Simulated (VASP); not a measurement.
The system is CaMn2P2.

```
CELL_PARAMETERS angstrom
3.79455 0.00000 0.00000
-1.89728 3.28618 0.00000
0.00000 0.00000 6.78174
ATOMIC_POSITIONS crystal
Mn 0.66667 0.33333 0.38335
Mn 0.33333 0.66667 0.61665
Ca 0.00000 0.00000 0.00000
P 0.33333 0.66667 0.28199
P 0.66667 0.33333 0.71801
```

The cell is a database's computed one.

| Item | Value |
| --- | --- |
| Program | VASP 6.6.1 |
| Task | relaxation of cell and atoms |
| Functional | PBE |
| Dispersion | TS |
| Potentials or basis | VASP PAW PBE potentials, release 64 (Mn_pv, Ca_sv, P) |
| Cutoff | 600 eV |
| k mesh | 6 × 6 × 3 |
| Occupations | fermi-dirac, width 0.05 eV |
| Spin | collinear spin, ferromagnetic start |
| Starting moments | [4.0, 4.0, 0.0, 0.0, 0.0] μB |

At the start: pressure -6.8 GPa; volume 16.91 Å³/atom.

How do energy, volume and symmetry change on relaxing?

Over 9 steps the energy falls by 28.8 meV/atom and the volume is 15.73 Å³/atom (-7.0 %); space group P-3m1 (No. 164, to 0.05 Å); moment 3.52 μB per cell.

The path:
```tsv
step	energy change (eV)	largest force (eV/Å)	pressure (GPa)	volume (Å³)
1	0.0000	0.1759	-6.76	84.57
2	-0.0722	0.7401	5.17	76.13
3	-0.1253	0.3821	-0.08	79.25
4	-0.1252	0.3745	-0.22	79.35
5	-0.1393	0.1042	0.11	78.68
6	-0.1394	0.0980	0.11	78.67
7	-0.1433	0.0345	0.08	78.64
8	-0.1436	0.0208	0.12	78.64
9	-0.1440	0.0160	0.06	78.63
```

Final structure:
```
Mn Ca P
1.0
     3.72391    0.00000    0.00000
    -1.86196    3.22500    0.00000
     0.00000    0.00000    6.54696
Mn Ca P
2 1 2
Direct
  0.66667 0.33333 0.38174
  0.33333 0.66667 0.61826
  0.00000 0.00000 0.00000
  0.33333 0.66667 0.27761
  0.66667 0.33333 0.72239
```

Caveat: atom-pairwise D2, TS and ULG terms overbind metals; only a ferromagnetic start was run, and an antiferromagnetic order may lie lower in energy; pairwise dispersion overbinds metals, which lowers pressure and volume.

Timing: the VASP run behind this (5 atoms in its input) took 9.1 min (wall time) on one MPI rank of AMD EPYC 9R45 (Zen 5). The command was `mpirun -np 1 vasp_std > vasp.out`. The host was shared, so the time is rough.
